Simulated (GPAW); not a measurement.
A run of GPAW 26.7.0 is set up as follows.

run.py

```python
from ase import Atoms
from ase.calculators.mixing import SumCalculator
from ase.filters import FrechetCellFilter
from ase.io import write
from ase.optimize import BFGS
from dftd3.ase import DFTD3
from gpaw import GPAW, PW, setup_paths

setup_paths.insert(0, '.')

atoms = Atoms(['Ge', 'Ge'],
              cell=[[0.0, 2.82891, 2.82891],
                    [2.82891, 0.0, 2.82891],
                    [2.82891, 2.82891, 0.0]],
              scaled_positions=[[0.75, 0.75, 0.75],
                                [0.5, 0.5, 0.5]],
              pbc=True)

calc = GPAW(mode=PW(600),
            xc='PBEsol',
            kpts={'size': (8, 8, 8), 'gamma': True},
            occupations={'name': 'fermi-dirac', 'width': 0.05},
            nbands=11,
            convergence={'density': 1e-05, 'forces': 0.0001},
            maxiter=150,
            txt='gpaw.txt')
atoms.calc = SumCalculator([calc, DFTD3(method='pbesol', damping='d3zero')])
opt = BFGS(FrechetCellFilter(atoms), trajectory='relax.traj', logfile='-')
done = opt.run(fmax=0.02, steps=60)
calc.write('gs.gpw')
write('result.traj', atoms)
print('Converged:', done)
print('Cell:', atoms.cell.cellpar().round(4))
print('Volume:', round(atoms.get_volume(), 4))
print(atoms.get_scaled_positions().round(5))
```

Potentials or basis: PAW data sets generated in the run's folder for this functional, pw.

Command:

```console
$ gpaw-setup -f PBEsol Ge
$ OMP_NUM_THREADS=1 python run.py
```

Q: What does it give for the relaxed cell?

A: a = 4.005 Å, b = 4.005 Å, c = 4.005 Å, α = 60.00°, β = 60.00°, γ = 60.00°.

Q: Predict the relaxed volume.

A: 22.71 Å³/atom.

Q: What does it give for the space group after relaxing (to 0.05 Å)?

A: Fd-3m (No. 227).

The path:
```
step  energy change (eV)  largest force (eV/Å)  pressure (GPa)  volume (Å³)
   1              0.0000                0.0000            0.22        45.28
   2              0.0000                0.0000            0.17        45.31
   3             -0.0001                0.0000            0.00        45.42
```

Caveat: the real-space grid changes only in steps as the cell moves; pairwise dispersion overbinds metals, which lowers pressure and volume.

The cell as given is a measured one (22.64 Å³/atom); PBEsol+D3 puts the equilibrium volume +0.3 % from it, thermal expansion not counted.

The PBEsol+D3 cell relaxation behind this (2 atoms in its input) took 52 s of wall time on one thread of Intel Xeon at 2.5 GHz (Skylake/Cascade Lake). The host was shared with other jobs, which can slow a run.
